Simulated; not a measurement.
# SrFeO3 (Pm-3m): equation of state, part 2 of 2

**3. Single point, PBEsol, collinear spin, ferromagnetic start, 10.78 Å³/atom (volume scaled by 0.96)**

input.yaml reads:

```yaml
crystal:
  lattice:
    - [3.777066723, 0.0, 0.0]
    - [0.0, 3.777066723, 0.0]
    - [0.0, 0.0, 3.777066723]
  atoms:
    - { symbol: Sr, position: [0.0, 0.0, 0.0] }
    - { symbol: Fe, position: [0.5, 0.5, 0.5], spin: 3.0 }
    - { symbol: O, position: [0.5, 0.5, 0.0] }
    - { symbol: O, position: [0.5, 0.0, 0.5] }
    - { symbol: O, position: [0.0, 0.5, 0.5] }
hamiltonian:
  xc: pbesol
  pseudopotentials: { kind: paw }
magnetization:
  spin_polarized: true
kpoints:
  mp_grid: { grid: [7, 7, 7] }
scf:
  occupations: { method: fermi_dirac, width: 0.05 }
output:
  forces: true
  stress: true
  eigenvalues: true
```

Potentials or basis: built-in PAW.

Launch:

```console
$ dft run input.yaml --threads 2 --pin off --max-ram 5632MiB --backend cpu --events-out ev --progress --plain --runs-dir out
```

The log of the run:

```text
Warning: RAYON_NUM_THREADS=2 ignored (pool sized by the plan → 2); use --threads N
Engine: dft, aarch64-unknown-linux-gnu
Pseudopotentials: kind: paw
Pseudopotential: Sr, paw, valence charge 10, recommended cutoff 420 eV (normal), Sr.paw
Pseudopotential: Fe, paw, valence charge 16, recommended cutoff 420 eV (normal), Fe.paw
Pseudopotential: O, paw, valence charge 6, recommended cutoff 420 eV (normal), O.paw
Functional definition: PBEsol
  exchange = pbesol_x
[... 69 lines left out ...]
  atom   3  O     -0.00000000    -0.00000000     0.00000000
  atom   4  O      0.00000000    -0.00000000    -0.00000000
  atom   5  O      0.00000000    -0.00000000    -0.00000000
  max |Σ_I F_I| component: 3.56e-29 eV/Å
--- Stress (GPa, compression-positive) ---
        0.026626       0.000000       0.000000
        0.000000       0.026626       0.000000
        0.000000       0.000000       0.026626
  P = ⅓ Tr σ = 0.0266 GPa (0.266 kbar)
--- Band table (eV; the first three rows and the last of 40) ---
  k-point 0 ↑: bands = ["-78.1332", "-44.2600", "-44.2600", "-44.2600", "-21.1925", "-7.4804", "-5.8655", "-5.8655", "-3.2612", "-3.2612", "-3.2612", "6.7371", "6.7371", "6.7371", "8.0396", "8.0396", "8.0396", "9.4066", "9.4066", "9.4066", "9.6392", "9.6392", "10.2556", "10.2556", "10.2556", "16.5035", "16.5035", "17.9081", "19.3845"]
  k-point 1 ↑: bands = ["-78.1332", "-44.2604", "-44.2599", "-44.2599", "-21.1847", "-7.4729", "-5.9454", "-5.8558", "-3.2440", "-3.2440", "-3.1170", "6.2459", "6.7135", "6.7135", "7.7761", "7.7761", "8.0456", "9.1266", "9.2078", "9.5764", "9.5764", "9.6447", "10.2915", "10.2915", "10.9622", "16.8757", "16.8962", "18.3985", "19.4122"]
  k-point 2 ↑: bands = ["-78.1332", "-44.2614", "-44.2598", "-44.2598", "-21.1670", "-7.4893", "-6.0430", "-5.8339", "-3.2049", "-3.2049", "-2.8384", "5.3748", "6.6772", "6.6772", "7.3164", "7.3164", "8.0592", "8.4972", "8.8182", "9.6485", "9.6979", "9.6979", "10.4972", "10.4972", "11.8345", "17.7746", "17.8308", "19.4775", "19.6598"]
  k-point 19 ↓: bands = ["-75.0001", "-41.2129", "-41.2129", "-41.2129", "-21.0797", "-5.9266", "-5.7472", "-5.7472", "-3.5579", "-3.5579", "-3.4333", "4.5284", "6.0234", "6.0234", "6.9015", "7.0336", "7.0336", "10.9030", "10.9030", "11.0082", "12.8900", "12.9080", "12.9080", "16.0130", "16.0130", "18.6156", "18.6770", "18.6770", "21.2926"]
```

It took 3.6 s on 2 threads of Arm Neoverse V2, shared host; peak memory 0.35 GiB.

What came out:

| Property | Result |
| --- | --- |
| Free energy | -9626.4130 eV |
| Pressure | 0.0 GPa |
| Band gap on the k mesh | none (metal or under the smearing width) |
| Net moment | 3.21 μB per cell |
| Absolute moment | 3.29 μB per cell |
| Site moments | Sr +0.01; Fe +2.45; O +0.15 μB |

Caveat: the pressure holds a Pulay correction of +0.8 GPa for the finite cutoff; a cell with one magnetic atom can't hold antiferromagnetic order, which such compounds often take; semilocal functionals often make such compounds metallic where correlation or magnetic order opens a gap, which also shifts bond lengths; the PAW data sets come from PBE, with cores solved anew for the run's functional, which leaves a small shift of forces and pressure.

**4. Single point, PBEsol, collinear spin, ferromagnetic start, 11.00 Å³/atom (volume scaled by 0.98)**

Changes to input.yaml since step 3:

```diff
@@ -2,5 +2,5 @@
   lattice:
-    - [3.777066723, 0.0, 0.0]
-    - [0.0, 3.777066723, 0.0]
-    - [0.0, 0.0, 3.777066723]
+    - [3.8031162822, 0.0, 0.0]
+    - [0.0, 3.8031162822, 0.0]
+    - [0.0, 0.0, 3.8031162822]
   atoms:
```

Launch:

```console
$ dft run input.yaml --threads 2 --pin off --max-ram 5632MiB --backend cpu --events-out ev --progress --plain --runs-dir out
```

Run time: 3.7 s. Hardware: 2 threads of Arm Neoverse V2, shared host; peak memory 0.36 GiB.

It converged, with:

```yaml
Free_energy: -9626.4007 eV
Pressure: -3.4 GPa
Band_gap_on_the_k_mesh: none (metal or under the smearing width)
Net_moment: 3.24 μB per cell
Absolute_moment: 3.33 μB per cell
Site_moments: Sr +0.01; Fe +2.49; O +0.15 μB
```

Caveat: the pressure holds a Pulay correction of +0.8 GPa for the finite cutoff; a cell with one magnetic atom can't hold antiferromagnetic order, which such compounds often take; semilocal functionals often make such compounds metallic where correlation or magnetic order opens a gap, which also shifts bond lengths; the PAW data sets come from PBE, with cores solved anew for the run's functional, which leaves a small shift of forces and pressure.

**5. Single point, PBEsol, collinear spin, ferromagnetic start, 11.23 Å³/atom**

Changes to input.yaml since step 4:

```diff
@@ -2,5 +2,5 @@
   lattice:
-    - [3.8031162822, 0.0, 0.0]
-    - [0.0, 3.8031162822, 0.0]
-    - [0.0, 0.0, 3.8031162822]
+    - [3.8288137933, 0.0, 0.0]
+    - [0.0, 3.8288137933, 0.0]
+    - [0.0, 0.0, 3.8288137933]
   atoms:
@@ -24 +24,5 @@
   eigenvalues: true
+  write_density: true
+  write_potential: true
+  elf: true
+  volumetric_format: npy
```

Launch:

```console
$ dft run input.yaml --threads 2 --pin off --max-ram 5632MiB --backend cpu --events-out ev --progress --plain --runs-dir out
```

Wall time 4 s (2 threads of Arm Neoverse V2, shared host); peak memory 0.36 GiB.

It converged, with:

* Free energy: -9626.3664 eV
* Pressure: -6.2 GPa
* Band gap on the k mesh: none (metal or under the smearing width)
* Net moment: 3.33 μB per cell
* Absolute moment: 3.41 μB per cell
* Site moments: Sr +0.01; Fe +2.56; O +0.15 μB

Caveat: the pressure holds a Pulay correction of +0.7 GPa for the finite cutoff; a cell with one magnetic atom can't hold antiferromagnetic order, which such compounds often take; semilocal functionals often make such compounds metallic where correlation or magnetic order opens a gap, which also shifts bond lengths; the PAW data sets come from PBE, with cores solved anew for the run's functional, which leaves a small shift of forces and pressure.

**6. Single point, PBEsol, collinear spin, ferromagnetic start, 11.45 Å³/atom (volume scaled by 1.02)**

Changes to input.yaml since step 5:

```diff
@@ -2,5 +2,5 @@
   lattice:
-    - [3.8288137933, 0.0, 0.0]
-    - [0.0, 3.8288137933, 0.0]
-    - [0.0, 0.0, 3.8288137933]
+    - [3.854170915, 0.0, 0.0]
+    - [0.0, 3.854170915, 0.0]
+    - [0.0, 0.0, 3.854170915]
   atoms:
@@ -24,5 +24 @@
   eigenvalues: true
-  write_density: true
-  write_potential: true
-  elf: true
-  volumetric_format: npy
```

Potentials or basis: built-in PAW.

Launch:

```console
$ dft run input.yaml --threads 2 --pin off --max-ram 5632MiB --backend cpu --events-out ev --progress --plain --runs-dir out
```

Wall time 4 s (2 threads of Arm Neoverse V2, shared host); peak memory 0.36 GiB.

Results (log left out):

* Free energy: -9626.3165 eV
* Pressure: -7.8 GPa
* Band gap on the k mesh: none (metal or under the smearing width)
* Net moment: 3.58 μB per cell
* Absolute moment: 3.63 μB per cell
* Site moments: Sr +0.01; Fe +2.74; O +0.17 μB

Caveat: the pressure holds a Pulay correction of +0.7 GPa for the finite cutoff; a cell with one magnetic atom can't hold antiferromagnetic order, which such compounds often take; semilocal functionals often make such compounds metallic where correlation or magnetic order opens a gap, which also shifts bond lengths; the PAW data sets come from PBE, with cores solved anew for the run's functional, which leaves a small shift of forces and pressure.

**7. Single point, PBEsol, collinear spin, ferromagnetic start, 11.67 Å³/atom (volume scaled by 1.04)**

Changes to input.yaml since step 6:

```diff
@@ -2,5 +2,5 @@
   lattice:
-    - [3.854170915, 0.0, 0.0]
-    - [0.0, 3.854170915, 0.0]
-    - [0.0, 0.0, 3.854170915]
+    - [3.8791987002, 0.0, 0.0]
+    - [0.0, 3.8791987002, 0.0]
+    - [0.0, 0.0, 3.8791987002]
   atoms:
@@ -24 +24,5 @@
   eigenvalues: true
+  write_density: true
+  write_potential: true
+  elf: true
+  volumetric_format: npy
```

Launch:

```console
$ dft run input.yaml --threads 2 --pin off --max-ram 5632MiB --backend cpu --events-out ev --progress --plain --runs-dir out
```

Run time: 4.3 s. Hardware: 2 threads of Arm Neoverse V2, shared host; peak memory 0.36 GiB.

It converged, with:

| Property | Result |
| --- | --- |
| Free energy | -9626.2562 eV |
| Pressure | -9.7 GPa |
| Band gap on the k mesh | none (metal or under the smearing width) |
| Net moment | 3.75 μB per cell |
| Absolute moment | 3.79 μB per cell |
| Site moments | Sr +0.01; Fe +2.86; O +0.18 μB |

Caveat: the pressure holds a Pulay correction of +0.7 GPa for the finite cutoff; a cell with one magnetic atom can't hold antiferromagnetic order, which such compounds often take; semilocal functionals often make such compounds metallic where correlation or magnetic order opens a gap, which also shifts bond lengths; the PAW data sets come from PBE, with cores solved anew for the run's functional, which leaves a small shift of forces and pressure.

**8. Single point, PBEsol, collinear spin, ferromagnetic start, 11.90 Å³/atom (volume scaled by 1.06)**

Changes to input.yaml since step 7:

```diff
@@ -2,5 +2,5 @@
   lattice:
-    - [3.8791987002, 0.0, 0.0]
-    - [0.0, 3.8791987002, 0.0]
-    - [0.0, 0.0, 3.8791987002]
+    - [3.9039076383, 0.0, 0.0]
+    - [0.0, 3.9039076383, 0.0]
+    - [0.0, 0.0, 3.9039076383]
   atoms:
@@ -24,5 +24 @@
   eigenvalues: true
-  write_density: true
-  write_potential: true
-  elf: true
-  volumetric_format: npy
```

Launch:

```console
$ dft run input.yaml --threads 2 --pin off --max-ram 5632MiB --backend cpu --events-out ev --progress --plain --runs-dir out
```

Run time: 4.3 s. Hardware: 2 threads of Arm Neoverse V2, shared host; peak memory 0.36 GiB.

It converged, with:

| Property | Result |
| --- | --- |
| Free energy | -9626.1808 eV |
| Pressure | -11.9 GPa |
| Band gap on the k mesh | none (metal or under the smearing width) |
| Net moment | 3.79 μB per cell |
| Absolute moment | 3.83 μB per cell |
| Site moments | Sr +0.01; Fe +2.91; O +0.18 μB |

Caveat: the pressure holds a Pulay correction of +0.7 GPa for the finite cutoff; a cell with one magnetic atom can't hold antiferromagnetic order, which such compounds often take; semilocal functionals often make such compounds metallic where correlation or magnetic order opens a gap, which also shifts bond lengths; the PAW data sets come from PBE, with cores solved anew for the run's functional, which leaves a small shift of forces and pressure.

**9. Equation of state, PBEsol, collinear spin, ferromagnetic start**

Potentials or basis: built-in PAW.

No new run: the results of the series are fitted here.

Results:

- Equilibrium volume: 10.77 Å³/atom (rough: see the caveat)
- Bulk modulus: 176 GPa (rough)

Energy against volume, from the lowest point:
```tsv
volume (Å³/atom)	energy (meV/atom)
10.552	2.80
10.777	0.00
11.001	2.45
11.226	9.32
11.450	19.30
11.675	31.36
11.899	46.44
```

Caveat: the fit is doubtful: noisy points or a state that changes with volume.
